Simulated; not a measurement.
# AlGaN2: a one-atom displacement scan

The task, for AlGaN2: measure how stiffly atom 3 (N) is held.

Method: DFT r2SCAN, scalar-relativistic, plane waves, PAW.

**1. Starting point**

It takes space group P3m1 (No. 156, trigonal). Conventional cell: a = 3.145 Å, b = 3.145 Å, c = 5.097 Å, α = 90.00°, β = 90.00°, γ = 120.00°. Al (site symmetry 3m) is surrounded by 4 N at 1.89 to 1.90 Å. Around Ga (site symmetry 3m) lie 4 N at 1.93 to 1.96 Å. N (site symmetry 3m) is surrounded by 3 Al at 1.90 Å and 1 Ga at 1.96 Å. N (site symmetry 3m) has 1 Al at 1.89 Å and 3 Ga at 1.93 Å in its first shell of neighbours.

Structure file:

```
Al Ga N
1.0
     3.14528    0.00000    0.00000
    -1.57264    2.72389    0.00000
     0.00000    0.00000    5.09689
Al Ga N
1 1 2
Direct
  0.00000 0.00000 0.99926
  0.66667 0.33333 0.49717
  0.66667 0.33333 0.11180
  0.00000 0.00000 0.62816
```

It goes back to an entry of the Materials Project, which need not be the stable form.

The cell is taken as given, not relaxed at this level.

**2. The reference cell**

The reference gives a free energy of -5104.8408 eV, pressure -0.40 GPa, largest force 0.081 eV/Å and gap on the mesh 3.37 eV. It was computed beforehand with the settings of the runs below.

**3. Setting up a one-atom displacement scan**

Atom 3 (N) is moved by x along the Cartesian unit vector (0.000, 1.000, 0.000); the cell and all other atoms stay fixed. Forces below are components along that vector, summed over the moved atoms. In a periodic cell its images move with it.

**4. At x = -0.100 Å**

The input, input.yaml:

```yaml
crystal:
  lattice:
    - [3.1452826441, 0.0, 0.0]
    - [-1.572641322, 2.7238946719, 0.0]
    - [0.0, 0.0, 5.09689373]
  atoms:
    - { symbol: Al, position: [0.0, 0.0, 0.99926377] }
    - { symbol: Ga, position: [0.6666666667, 0.3333333333, 0.49717421] }
    - { symbol: "N", position: [0.6483105971, 0.2966211943, 0.11180364] }
    - { symbol: "N", position: [0.0, 0.0, 0.62815839] }
basis:
  ecutwfc: 500
kpoints:
  mp_grid: { grid: [12, 12, 6] }
hamiltonian:
  xc: r2scan
scf:
  occupations: { method: gaussian, width: 0.05 }
output:
  forces: true
  stress: true
  eigenvalues: true
```

Launch:

```bash
dft run input.yaml --threads 2 --pin off --max-ram 5120MiB --backend cpu --events-out ev --progress --plain --runs-dir out
```

Output, cut to the lines that bear on the results:

```text
Warning: RAYON_NUM_THREADS=2 ignored (pool sized by the plan → 2); use --threads N
[...]
Pseudopotentials: kind: paw
Pseudopotential: Al, paw, valence charge 3, recommended cutoff 500 eV (meta_gga), Al.paw
Pseudopotential: Ga, paw, valence charge 13, recommended cutoff 500 eV (meta_gga), Ga.paw
Pseudopotential: N, paw, valence charge 5, recommended cutoff 500 eV (meta_gga), N.paw
Functional definition: r2SCAN
[...]
Crystal: 4 atoms, lattice volume = 43.667 Å³
Basis set: ecut = 500 eV, 1099 PW (Γ), exchange–correlation on 96×96×160 points (64 copies of the dense FFT grid, shifted against one another)
Bands: 17, of which v1, the nominal top of the filled ones, is band 13 counted from 1 (12 counted from 0)
Symmetry: 2 space group operations
Space group: Cm (ITA 8), of the structure as read, at distance tolerance 3.5e-5 Å
k-points: 242 of 864 (time reversal used)
[...]
SCF iter   1: F=—  HF=-5104.674893 eV  |F-HF|=—  |Δ(HF+E_count)|=         —  Δρ=9.90e-3  dr2=2.59e-2  dr2_τ=2.49e-1  ethr=1.77e-3  ⟨swp⟩=5.4  Hψ=20884  notcnv=0
[...]
SCF iter   8: F=-5104.773507 eV  HF=-5104.773507 eV  |F-HF|=6.02e-10  |Δ(HF+E_count)|=   2.07e-8  Δρ=3.70e-6  dr2=1.97e-9  dr2_τ=1.23e-10  ethr=3.85e-10  ⟨swp⟩=4.0  Hψ=13630  notcnv=0
[...]
SCF converged after 8 iterations
Free energy (F): -5104.773507 eV
[...]
E sigma→0 (E₀):  -5104.773507 eV
Fermi energy:    9.976610 eV
[...]
--- Forces (eV/Å), atoms counted from 1 ---
  atom   1  Al    -0.00000000    -1.08783019    -0.10834279
  atom   2  Ga    -0.00000000    -0.12131332     0.00073874
  atom   3  N      0.00000000     1.27457720     0.19003814
  atom   4  N     -0.00000000    -0.06542680    -0.08240226
[...]
--- Stress (GPa, compression-positive) ---
        3.489481      -0.000000       0.000000
       -0.000000      -2.849895       1.320727
        0.000000       1.320759      -0.216517
  P = ⅓ Tr σ = 0.1410 GPa (1.410 kbar)
--- Band table (eV; the first three rows and the last of 242) ---
  k-point 0: bands = ["-8.1751", "-6.8115", "-5.2934", "-5.2869", "-5.0023", "-4.9961", "-4.3719", "1.5912", "6.9214", "7.3205", "8.1450", "8.2892", "8.2952", "11.6580", "14.5188", "18.7542", "19.4769"]
[...]
```

Wall time 17 s (2 threads of Intel Xeon Platinum 8259CL at 2.50GHz (Skylake/Cascade Lake), shared host); peak memory 0.68 GiB.

**5. At x = 0.075 Å**

input.yaml, as its differences from that of step 4:

```diff
@@ -8,3 +8,3 @@
     - { symbol: Ga, position: [0.6666666667, 0.3333333333, 0.49717421] }
-    - { symbol: "N", position: [0.6483105971, 0.2966211943, 0.11180364] }
+    - { symbol: "N", position: [0.6804337188, 0.3608674376, 0.11180364] }
     - { symbol: "N", position: [0.0, 0.0, 0.62815839] }
```

Launch:

```bash
dft run input.yaml --threads 2 --pin off --max-ram 5120MiB --backend cpu --events-out ev --progress --plain --runs-dir out
```

Output, cut to the lines that bear on the results:

```text
Warning: RAYON_NUM_THREADS=2 ignored (pool sized by the plan → 2); use --threads N
[...]
[... 5 set-up lines as earlier in the session ...]
[...]
Crystal: 4 atoms, lattice volume = 43.667 Å³
Basis set: ecut = 500 eV, 1099 PW (Γ), exchange–correlation on 96×96×160 points (64 copies of the dense FFT grid, shifted against one another)
Bands: 17, of which v1, the nominal top of the filled ones, is band 13 counted from 1 (12 counted from 0)
[... 2 set-up lines as earlier in the session ...]
k-points: 242 of 864 (time reversal used)
[...]
SCF iter   8: F=-5104.794856 eV  HF=-5104.794856 eV  |F-HF|=5.86e-10  |Δ(HF+E_count)|=   2.10e-8  Δρ=3.73e-6  dr2=2.00e-9  dr2_τ=1.23e-10  ethr=3.85e-10  ⟨swp⟩=4.0  Hψ=13624  notcnv=0
[...]
SCF converged after 8 iterations
Free energy (F): -5104.794856 eV
[...]
E sigma→0 (E₀):  -5104.794856 eV
Fermi energy:    9.978396 eV
[...]
--- Forces (eV/Å), atoms counted from 1 ---
  atom   1  Al     0.00000000     1.12971096    -0.07285395
  atom   2  Ga     0.00000000     0.09206627     0.00848085
  atom   3  N     -0.00000000    -1.27960887     0.14597476
  atom   4  N      0.00000000     0.05782846    -0.08157103
[...]
--- Stress (GPa, compression-positive) ---
       -2.709927       0.000000      -0.000000
        0.000000       2.843841      -1.617578
       -0.000000      -1.617538      -0.236600
  P = ⅓ Tr σ = -0.0342 GPa (-0.342 kbar)
--- Band table (eV; the first three rows and the last of 242) ---
  k-point 0: bands = ["-8.1741", "-6.8121", "-5.2903", "-5.2854", "-4.9988", "-4.9944", "-4.3678", "1.5909", "6.9768", "7.2660", "8.1508", "8.2871", "8.2944", "11.6624", "14.5250", "18.7785", "19.5253"]
[...]
```

It took 17 s on 2 threads of Intel Xeon Platinum 8259CL at 2.50GHz (Skylake/Cascade Lake), shared host; peak memory 0.68 GiB.

**6. At x = -0.050 Å**

input.yaml, as its differences from that of step 5:

```diff
@@ -8,3 +8,3 @@
     - { symbol: Ga, position: [0.6666666667, 0.3333333333, 0.49717421] }
-    - { symbol: "N", position: [0.6804337188, 0.3608674376, 0.11180364] }
+    - { symbol: "N", position: [0.6574886319, 0.3149772638, 0.11180364] }
     - { symbol: "N", position: [0.0, 0.0, 0.62815839] }
```

Launch:

```bash
dft run input.yaml --threads 2 --pin off --max-ram 5120MiB --backend cpu --events-out ev --progress --plain --runs-dir out
```

Output, cut to the lines that bear on the results:

```text
Warning: RAYON_NUM_THREADS=2 ignored (pool sized by the plan → 2); use --threads N
[...]
[... 5 set-up lines as earlier in the session ...]
[...]
Crystal: 4 atoms, lattice volume = 43.667 Å³
Basis set: ecut = 500 eV, 1099 PW (Γ), exchange–correlation on 96×96×160 points (64 copies of the dense FFT grid, shifted against one another)
Bands: 17, of which v1, the nominal top of the filled ones, is band 13 counted from 1 (12 counted from 0)
[... 2 set-up lines as earlier in the session ...]
k-points: 242 of 864 (time reversal used)
[...]
SCF iter   8: F=-5104.823077 eV  HF=-5104.823077 eV  |F-HF|=5.73e-10  |Δ(HF+E_count)|=   2.10e-8  Δρ=3.73e-6  dr2=2.01e-9  dr2_τ=1.21e-10  ethr=3.85e-10  ⟨swp⟩=4.0  Hψ=13626  notcnv=0
[...]
SCF converged after 8 iterations
Free energy (F): -5104.823077 eV
[...]
E sigma→0 (E₀):  -5104.823077 eV
Fermi energy:    9.978547 eV
[...]
--- Forces (eV/Å), atoms counted from 1 ---
  atom   1  Al    -0.00000000    -0.59649143    -0.02180806
  atom   2  Ga    -0.00000000    -0.06068307     0.01477767
  atom   3  N      0.00000000     0.69143377     0.08824333
  atom   4  N     -0.00000000    -0.03425301    -0.08118071
[...]
--- Stress (GPa, compression-positive) ---
        1.396224      -0.000000       0.000000
       -0.000000      -1.876832       0.764042
        0.000000       0.764073      -0.301458
  P = ⅓ Tr σ = -0.2607 GPa (-2.607 kbar)
--- Band table (eV; the first three rows and the last of 242) ---
  k-point 0: bands = ["-8.1729", "-6.8122", "-5.2873", "-5.2841", "-4.9958", "-4.9927", "-4.3642", "1.5912", "7.0225", "7.2215", "8.1533", "8.2917", "8.2921", "11.6647", "14.5297", "18.8036", "19.5433"]
[...]
```

It took 17 s on 2 threads of Intel Xeon Platinum 8259CL at 2.50GHz (Skylake/Cascade Lake), shared host; peak memory 0.68 GiB.

**7. Point x = 0.025 Å**

input.yaml, as its differences from that of step 6:

```diff
@@ -8,3 +8,3 @@
     - { symbol: Ga, position: [0.6666666667, 0.3333333333, 0.49717421] }
-    - { symbol: "N", position: [0.6574886319, 0.3149772638, 0.11180364] }
+    - { symbol: "N", position: [0.6712556841, 0.3425113681, 0.11180364] }
     - { symbol: "N", position: [0.0, 0.0, 0.62815839] }
```

Launch:

```bash
dft run input.yaml --threads 2 --pin off --max-ram 5120MiB --backend cpu --events-out ev --progress --plain --runs-dir out
```

Output, cut to the lines that bear on the results:

```text
[...]
SCF converged after 8 iterations
Free energy (F): -5104.836020 eV
[...]
E sigma→0 (E₀):  -5104.836020 eV
Fermi energy:    9.979521 eV
[...]
--- Forces (eV/Å), atoms counted from 1 ---
  atom   1  Al     0.00000000     0.34269261     0.00087861
  atom   2  Ga     0.00000000     0.03050208     0.01835257
  atom   3  N     -0.00000000    -0.39158637     0.06167342
  atom   4  N      0.00000000     0.01838957    -0.08087515
[...]
--- Stress (GPa, compression-positive) ---
       -1.260896       0.000000      -0.000000
        0.000000       0.488212      -0.470736
       -0.000000      -0.470587      -0.324400
  P = ⅓ Tr σ = -0.3657 GPa (-3.657 kbar)
--- Band table (eV; the first three rows and the last of 242) ---
  k-point 0: bands = ["-8.1724", "-6.8123", "-5.2853", "-5.2837", "-4.9937", "-4.9922", "-4.3623", "1.5912", "7.0733", "7.1714", "8.1554", "8.2911", "8.2927", "11.6663", "14.5324", "18.8167", "19.5792"]
[...]
```

It took 18 s on 2 threads of Intel Xeon Platinum 8259CL at 2.50GHz (Skylake/Cascade Lake), shared host; peak memory 0.67 GiB.

**8. x = 0.100 Å**

input.yaml, as its differences from that of step 7:

```diff
@@ -8,3 +8,3 @@
     - { symbol: Ga, position: [0.6666666667, 0.3333333333, 0.49717421] }
-    - { symbol: "N", position: [0.6712556841, 0.3425113681, 0.11180364] }
+    - { symbol: "N", position: [0.6850227362, 0.3700454724, 0.11180364] }
     - { symbol: "N", position: [0.0, 0.0, 0.62815839] }
```

Launch:

```bash
dft run input.yaml --threads 2 --pin off --max-ram 5120MiB --backend cpu --events-out ev --progress --plain --runs-dir out
```

Output, cut to the lines that bear on the results:

```text
[...]
SCF converged after 8 iterations
Free energy (F): -5104.756669 eV
[...]
E sigma→0 (E₀):  -5104.756669 eV
Fermi energy:    9.977042 eV
[...]
--- Forces (eV/Å), atoms counted from 1 ---
  atom   1  Al     0.00000000     1.58017148    -0.14178077
  atom   2  Ga     0.00000000     0.12319675    -0.00018580
  atom   3  N     -0.00000000    -1.78233768     0.22413572
  atom   4  N      0.00000000     0.07896625    -0.08213580
[...]
--- Stress (GPa, compression-positive) ---
       -3.339954       0.000000      -0.000000
        0.000000       4.305931      -2.307749
       -0.000000      -2.307844      -0.150046
  P = ⅓ Tr σ = 0.2720 GPa (2.720 kbar)
--- Band table (eV; the first three rows and the last of 242) ---
  k-point 0: bands = ["-8.1756", "-6.8120", "-5.2940", "-5.2876", "-5.0027", "-4.9968", "-4.3727", "1.5905", "6.9299", "7.3114", "8.1472", "8.2838", "8.2950", "11.6591", "14.5185", "18.7456", "19.5037"]
[...]
```

It took 19 s on 2 threads of Intel Xeon Platinum 8259CL at 2.50GHz (Skylake/Cascade Lake), shared host; peak memory 0.65 GiB.

**9. Point x = -0.075 Å**

input.yaml, as its differences from that of step 8:

```diff
@@ -8,3 +8,3 @@
     - { symbol: Ga, position: [0.6666666667, 0.3333333333, 0.49717421] }
-    - { symbol: "N", position: [0.6850227362, 0.3700454724, 0.11180364] }
+    - { symbol: "N", position: [0.6528996145, 0.305799229, 0.11180364] }
     - { symbol: "N", position: [0.0, 0.0, 0.62815839] }
```

Launch:

```bash
dft run input.yaml --threads 2 --pin off --max-ram 5120MiB --backend cpu --events-out ev --progress --plain --runs-dir out
```

Output, cut to the lines that bear on the results:

```text
Warning: RAYON_NUM_THREADS=2 ignored (pool sized by the plan → 2); use --threads N
[...]
[... 5 set-up lines as earlier in the session ...]
[...]
Crystal: 4 atoms, lattice volume = 43.667 Å³
Basis set: ecut = 500 eV, 1099 PW (Γ), exchange–correlation on 96×96×160 points (64 copies of the dense FFT grid, shifted against one another)
Bands: 17, of which v1, the nominal top of the filled ones, is band 13 counted from 1 (12 counted from 0)
[... 2 set-up lines as earlier in the session ...]
k-points: 242 of 864 (time reversal used)
[...]
SCF iter   8: F=-5104.801935 eV  HF=-5104.801935 eV  |F-HF|=5.86e-10  |Δ(HF+E_count)|=   2.09e-8  Δρ=3.72e-6  dr2=2.00e-9  dr2_τ=1.22e-10  ethr=3.85e-10  ⟨swp⟩=4.0  Hψ=13602  notcnv=0
[...]
SCF converged after 8 iterations
Free energy (F): -5104.801935 eV
[...]
E sigma→0 (E₀):  -5104.801935 eV
Fermi energy:    9.977576 eV
[...]
--- Forces (eV/Å), atoms counted from 1 ---
  atom   1  Al    -0.00000000    -0.85442626    -0.05880863
  atom   2  Ga    -0.00000000    -0.09097478     0.00887263
  atom   3  N      0.00000000     0.99561121     0.13165488
  atom   4  N     -0.00000000    -0.05021014    -0.08168616
[...]
--- Stress (GPa, compression-positive) ---
        2.411105      -0.000000       0.000000
       -0.000000      -2.414592       1.066474
        0.000000       1.066498      -0.264495
  P = ⅓ Tr σ = -0.0893 GPa (-0.893 kbar)
--- Band table (eV; the first three rows and the last of 242) ---
  k-point 0: bands = ["-8.1739", "-6.8119", "-5.2900", "-5.2852", "-4.9986", "-4.9940", "-4.3675", "1.5912", "6.9720", "7.2711", "8.1499", "8.2907", "8.2932", "11.6619", "14.5251", "18.7824", "19.5098"]
[...]
```

It took 18 s on 2 threads of Intel Xeon Platinum 8259CL at 2.50GHz (Skylake/Cascade Lake), shared host; peak memory 0.69 GiB.

**10. x = 0.050 Å**

input.yaml, as its differences from that of step 9:

```diff
@@ -8,3 +8,3 @@
     - { symbol: Ga, position: [0.6666666667, 0.3333333333, 0.49717421] }
-    - { symbol: "N", position: [0.6528996145, 0.305799229, 0.11180364] }
+    - { symbol: "N", position: [0.6758447014, 0.3516894029, 0.11180364] }
     - { symbol: "N", position: [0.0, 0.0, 0.62815839] }
```

Launch:

```bash
dft run input.yaml --threads 2 --pin off --max-ram 5120MiB --backend cpu --events-out ev --progress --plain --runs-dir out
```

Output, cut to the lines that bear on the results:

```text
[...]
SCF converged after 8 iterations
Free energy (F): -5104.820985 eV
[...]
E sigma→0 (E₀):  -5104.820985 eV
Fermi energy:    9.979180 eV
[...]
--- Forces (eV/Å), atoms counted from 1 ---
  atom   1  Al     0.00000000     0.71830800    -0.02596130
  atom   2  Ga     0.00000000     0.06117786     0.01465942
  atom   3  N     -0.00000000    -0.81714364     0.09247803
  atom   4  N      0.00000000     0.03764884    -0.08114378
[...]
--- Stress (GPa, compression-positive) ---
       -2.017306       0.000000      -0.000000
        0.000000       1.577196      -1.007736
       -0.000000      -1.007609      -0.293221
  P = ⅓ Tr σ = -0.2444 GPa (-2.444 kbar)
--- Band table (eV; the first three rows and the last of 242) ---
  k-point 0: bands = ["-8.1730", "-6.8122", "-5.2874", "-5.2841", "-4.9958", "-4.9928", "-4.3644", "1.5911", "7.0247", "7.2193", "8.1536", "8.2895", "8.2936", "11.6648", "14.5296", "18.8023", "19.5503"]
[...]
```

Wall time 17 s (2 threads of Intel Xeon Platinum 8259CL at 2.50GHz (Skylake/Cascade Lake), shared host); peak memory 0.67 GiB.

**11. Point x = -0.025 Å**

input.yaml, as its differences from that of step 10:

```diff
@@ -8,3 +8,3 @@
     - { symbol: Ga, position: [0.6666666667, 0.3333333333, 0.49717421] }
-    - { symbol: "N", position: [0.6758447014, 0.3516894029, 0.11180364] }
+    - { symbol: "N", position: [0.6620776493, 0.3241552986, 0.11180364] }
     - { symbol: "N", position: [0.0, 0.0, 0.62815839] }
```

Launch:

```bash
dft run input.yaml --threads 2 --pin off --max-ram 5120MiB --backend cpu --events-out ev --progress --plain --runs-dir out
```

Output, cut to the lines that bear on the results:

```text
[...]
SCF converged after 8 iterations
Free energy (F): -5104.836281 eV
[...]
E sigma→0 (E₀):  -5104.836281 eV
Fermi energy:    9.979378 eV
[...]
--- Forces (eV/Å), atoms counted from 1 ---
  atom   1  Al    -0.00000000    -0.31233492     0.00140158
  atom   2  Ga    -0.00000000    -0.03037778     0.01836882
  atom   3  N      0.00000000     0.36023652     0.06114245
  atom   4  N     -0.00000000    -0.01752392    -0.08088210
[...]
--- Stress (GPa, compression-positive) ---
        0.445701      -0.000000       0.000000
       -0.000000      -1.223355       0.409913
        0.000000       0.409983      -0.325431
  P = ⅓ Tr σ = -0.3677 GPa (-3.677 kbar)
--- Band table (eV; the first three rows and the last of 242) ---
  k-point 0: bands = ["-8.1724", "-6.8123", "-5.2853", "-5.2837", "-4.9937", "-4.9922", "-4.3623", "1.5912", "7.0728", "7.1719", "8.1554", "8.2917", "8.2922", "11.6663", "14.5324", "18.8168", "19.5775"]
[...]
```

It took 18 s on 2 threads of Intel Xeon Platinum 8259CL at 2.50GHz (Skylake/Cascade Lake), shared host; peak memory 0.67 GiB.

**12. x = 0.087 Å**

input.yaml, as its differences from that of step 11:

```diff
@@ -8,3 +8,3 @@
     - { symbol: Ga, position: [0.6666666667, 0.3333333333, 0.49717421] }
-    - { symbol: "N", position: [0.6620776493, 0.3241552986, 0.11180364] }
+    - { symbol: "N", position: [0.6827282275, 0.365456455, 0.11180364] }
     - { symbol: "N", position: [0.0, 0.0, 0.62815839] }
```

Launch:

```bash
dft run input.yaml --threads 2 --pin off --max-ram 5120MiB --backend cpu --events-out ev --progress --plain --runs-dir out
```

Output, cut to the lines that bear on the results:

```text
[...]
SCF converged after 8 iterations
Free energy (F): -5104.777333 eV
[...]
E sigma→0 (E₀):  -5104.777333 eV
Fermi energy:    9.977796 eV
[...]
--- Forces (eV/Å), atoms counted from 1 ---
  atom   1  Al     0.00000000     1.34983928    -0.10443110
  atom   2  Ga     0.00000000     0.10759980     0.00445796
  atom   3  N     -0.00000000    -1.52571991     0.18184161
  atom   4  N      0.00000000     0.06827534    -0.08183775
[...]
--- Stress (GPa, compression-positive) ---
       -3.032679       0.000000      -0.000000
        0.000000       3.549294      -1.952117
       -0.000000      -1.952140      -0.197370
  P = ⅓ Tr σ = 0.1064 GPa (1.064 kbar)
--- Band table (eV; the first three rows and the last of 242) ---
  k-point 0: bands = ["-8.1748", "-6.8121", "-5.2920", "-5.2864", "-5.0007", "-4.9955", "-4.3701", "1.5907", "6.9532", "7.2889", "8.1491", "8.2856", "8.2948", "11.6608", "14.5220", "18.7631", "19.5141"]
[...]
```

Run time: 18 s. Hardware: 2 threads of Intel Xeon Platinum 8259CL at 2.50GHz (Skylake/Cascade Lake), shared host; peak memory 0.67 GiB.

**13. The scan collected**

Collected from the runs (energy zero: the undisturbed cell):

```csv
x (Å),ΔE (meV/cell),force on the moved atoms (eV/Å),pressure (GPa),gap on the mesh (eV)
-0.100,67.3,1.275,0.1,3.36
-0.075,38.9,0.996,-0.1,3.37
-0.050,17.8,0.691,-0.3,3.37
-0.025,4.6,0.360,-0.4,3.37
0.000,0.0,0.000,-0.4,3.37
0.025,4.8,-0.392,-0.4,3.37
0.050,19.9,-0.817,-0.2,3.37
0.075,46.0,-1.280,0.0,3.37
0.087,63.5,-1.526,0.1,3.37
0.100,84.2,-1.782,0.3,3.36
```

**14. Results**

| quantity | value |
| --- | --- |
| force constant along x, over ±0.025 Å | 15.04 eV/Å² |

**Reading.** The restoring force grows by 15.04 eV/Å per Å near the site; for the mass of N against a rigid frame that is a vibration of about 540 cm⁻¹. No sampled point lies below the undisturbed cell. The well is lopsided: x = 0.100 Å costs 84 meV against 67 meV on the other side, and the dearer side brings atoms closer together. The gap on the mesh stays between 3.36 and 3.37 eV.
